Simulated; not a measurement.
KMnF3:

```
Mn K F
1.0
     4.18930    0.00000    0.00000
     0.00000    4.18930    0.00000
     0.00000    0.00000    4.18930
Mn K F
1 1 3
Cartesian
  0.0000 0.0000 0.0000
  2.0947 2.0947 2.0947
  0.0000 0.0000 2.0947
  0.0000 2.0947 0.0000
  2.0947 0.0000 0.0000
```

Base run:

- Program: an electronic-structure code
- Functional: PBE0
- Potentials or basis: built-in PAW
- Cutoff: 420 eV
- Density cutoff: 1680 eV
- k mesh: 4 × 4 × 4
- Occupations: fermi-dirac, width 0.05 eV
- Spin: collinear spin, ferromagnetic start
- Starting moments: [4.0, 0.0, 0.0, 0.0, 0.0] μB

Its results: band gap on the k mesh 4.50 eV, indirect (least direct gap 6.77 eV); net moment 5.00 μB per cell; site moments Mn +4.26; K -0.00; F +0.06 μB.

Task: The run is repeated on the same cell with these changes: functional from PBE0 to HSE06. What comes out?

Result: Band gap on the k mesh 3.74 eV, indirect (least direct gap 5.98 eV); net moment 5.00 μB per cell; site moments Mn +4.26; K -0.00; F +0.06 μB.

Caveats: the magnetic or orbital state may not be the lowest; a cell with one magnetic atom can't hold antiferromagnetic order, which such compounds often take.

Not every run made on this cell is shown here.

Wall time of the runs with 5 atoms in the input: PBE0 band structure, 52 s; HSE06 band structure, 68 s. They ran on one NVIDIA H100 GPU, with 2 threads of AMD EPYC 7R13 (Zen 3). This isn't a like-for-like benchmark. The hosts were shared with other jobs. The program was a development build.
